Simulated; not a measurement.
## BP (F-43m), a sublattice moved along a line

Method: DFT PBE, scalar-relativistic, plane waves, PAW. Cutoff 420 eV, Γ-centred 10×10×10 k-points, Gaussian smearing of 0.05 eV. No spin polarisation. Energies are free energies at this smearing, counted from the undisturbed cell; pressure is positive in compression.

Reference structure (relaxed at this level):

```xyz
2
Lattice="0.0000 2.2742 2.2742 2.2742 0.0000 2.2742 2.2742 2.2742 0.0000" Properties=species:S:1:pos:R:3 pbc="T T T"
B     0.0000    0.0000    0.0000
P     3.4112    3.4112    3.4112
```

Every P atom is moved by x along the Cartesian unit vector (0.577, -0.577, -0.577); the cell and all other atoms stay fixed.

| x (Å) | ΔE (meV/cell) |
| --- | --- |
| -0.2000 | 292.3 |
| -0.1500 | 176.3 |
| -0.1000 | 83.7 |
| -0.0500 | 22.2 |
| 0.0000 | 0.0 |
| 0.0500 | 24.9 |
| 0.1000 | 105.2 |
| 0.1500 | 249.6 |
| 0.1750 | 348.7 |
| 0.2000 | 467.3 |

(1) Predict the force along x on the moved atoms (eV/Å) at each point.

Results:

(1)
```
  x (Å) force along x on the moved atoms (eV/Å)
-0.2000                                     2.49
-0.1500                                     2.11
-0.1000                                     1.57
-0.0500                                     0.86
 0.0000                                     0.00
 0.0500                                    -1.02
 0.1000                                    -2.22
 0.1500                                    -3.59
 0.1750                                    -4.35
 0.2000                                    -5.14
```

Cost: 10 runs of about 0.39 core-minutes in all, on Arm Neoverse V2 (shared hosts).